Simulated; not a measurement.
Sensitivity of the gradients in NaCa2Si3HO9 to the input

Cell: an entry of the Crystallography Open Database (COD) whose atoms were relaxed with PBE, the cell held.

```cif
data_NaCa2Si3HO9
_symmetry_space_group_name_H-M 'P-1'
_symmetry_Int_Tables_number 2
_cell_length_a 7.0250
_cell_length_b 7.0400
_cell_length_c 7.9880
_cell_angle_alpha 102.470
_cell_angle_beta 95.180
_cell_angle_gamma 90.520
loop_
_atom_site_label
_atom_site_type_symbol
_atom_site_symmetry_multiplicity
_atom_site_Wyckoff_symbol
_atom_site_fract_x
_atom_site_fract_y
_atom_site_fract_z
Na Na 2 i 0.6566 0.7438 0.4470
Ca3 Ca 2 i 0.8572 0.4053 0.1447
Ca5 Ca 2 i 0.8594 0.9160 0.1529
Si7 Si 2 i 0.6626 0.5985 0.7806
Si9 Si 2 i 0.6537 0.0473 0.7849
Si11 Si 2 i 0.8556 0.2644 0.5479
H H 2 i 0.4673 0.3595 0.8364
O15 O 2 i 0.8759 0.2123 0.3443
O17 O 2 i 0.0550 0.2967 0.6706
O19 O 2 i 0.4582 0.5041 0.8149
O21 O 2 i 0.4560 0.1562 0.8220
O23 O 2 i 0.8279 0.6125 0.9363
O25 O 2 i 0.8235 0.1042 0.9399
O27 O 2 i 0.7256 0.4658 0.5968
O29 O 2 i 0.7243 0.0885 0.6010
O31 O 2 i 0.6099 0.8091 0.7353
```

One atom of each set is listed.

Reference run. The numbers come from a DFT calculation (PBE, plane waves and PAW, scalar-relativistic, 420 eV cutoff, Γ-centred 3×3×3 k-points, Fermi–Dirac smearing 0.02 eV).

Q: The input is changed as follows: `hamiltonian.xc`: pbe → pbesol; `scf.occupations.width`: 0.02 → not typed; `scf.occupations.method`: fermi_dirac → tetrahedron. What happens to V_zz (10²¹ V/m²) and η?

A: 

```csv
site,V_zz reference,η reference,V_zz changed,η changed
Na,-0.86,0.27,-0.80,0.28
Ca3,1.43,0.43,1.38,0.42
Ca5,1.33,0.74,1.29,0.74
Si7,-2.43,0.37,-2.42,0.37
Si9,-3.26,0.65,-3.23,0.66
H,1.25,0.19,1.32,0.17
O15,5.27,0.23,5.10,0.23
O19,7.70,0.98,7.41,0.98
O23,4.68,0.25,4.49,0.25
O27,8.21,0.40,8.03,0.40
O29,8.29,0.37,8.11,0.37
O31,9.06,0.21,8.87,0.21
```

The largest change of V_zz is on O19, from 7.70 to 7.41. In per cent, |V_zz| changes by -8 on Na, -3 on Ca, -1 to 0 on Si, +6 on H, -4 to -2 on O (all sites that start above 0.5). The table leaves out 4 of the 16 sites, with |V_zz| up to 4.96; their tensors move by 0.17 at most along any direction. The statements above cover all sites. New warnings: band table not solved further, tetrahedron derivatives may miss energy slope.

Run times: of two timed runs behind this (inputs of 32 atoms), the shorter took 20 s of wall time and the longer 83 s, on 4 threads of Arm Neoverse V1. Launch command: `dft run input.yaml --threads 4 --pin off --max-ram 8192MiB --backend cpu --events-out ev --progress --plain --runs-dir out`. The hosts were shared, so the times are rough. The program was a development build.
